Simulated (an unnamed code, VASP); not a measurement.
GaAs in VASP and in the unnamed code

File INCAR:

```
SYSTEM = GaAs
ALGO = Fast
EDIFF = 1E-6
ENCUT = 520
GGA = PS
ISIF = 2
ISMEAR = 0
LASPH = .TRUE.
LCHARG = .FALSE.
LREAL = .FALSE.
LWAVE = .FALSE.
NBANDS = 16
NELM = 100
PREC = Accurate
SIGMA = 0.1
```

KPOINTS

```
k-points
0
G
  16 8 14
  0 0 0
```

POSCAR

```
GaAs
1.0
    2.6750630000      0.0000000000      0.0000000000
    0.0000000000      5.2694780000      0.0000000000
    0.0000000000      0.0000000000      2.8221000000
Ga As
1 1
Direct
    0.0000000000      0.5085397453      0.6493870000
    0.0000000000      0.0000000000      0.0006130000
```

Input for the unnamed code:

```yaml
crystal:
  lattice:
    - [2.675063, 0.0, 0.0]
    - [0.0, 5.269478, 0.0]
    - [0.0, 0.0, 2.8221]
  atoms:
    - { symbol: Ga, position: [0.0, 0.5085397453, 0.649387] }
    - { symbol: As, position: [0.0, 0.0, 0.000613] }
basis:
  ecutwfc: 420
kpoints:
  mp_grid: { grid: [16, 8, 14] }
hamiltonian:
  xc: pbesol
scf:
  occupations: { method: gaussian, width: 0.1 }
output:
  forces: true
  stress: true
  eigenvalues: true
```

Change from the starting cell: one atom moved.

Alike in both runs: task single point; functional PBEsol; k mesh 16 × 8 × 14; occupations gaussian, width 0.1 eV; no spin polarisation.

```csv
,VASP,unnamed code
version,VASP 6.6.1,unnamed code
potentials or method,"VASP PAW PBE potentials, release 64 (Ga_d, As)","scalar-relativistic, plane waves, PAW"
plane-wave cutoff (eV),520,420
valence electrons in the cell,18,28
```

```tsv
	VASP	unnamed code	unnamed code less VASP
gap on the k mesh at the Fermi level (eV)	none	none	-
pressure (GPa)	-3.5	-3.6	-0.13
largest component of the traceless stress (GPa)	0.49	0.47	-0.019
rms of the force components (eV/Å)	0.052	0.052	-0.0006
```

Atom by atom the forces differ by 0.001 eV/Å (rms over components). A gap of «none» marks a metal or a gap that the smearing closes. With one functional, cell and mesh, what is left measures potentials, basis and numerics. The two sets of potentials don't hold the same shells in valence.

Caveats: the PAW data sets were made with another functional, which shifts forces and pressure a little (VASP).
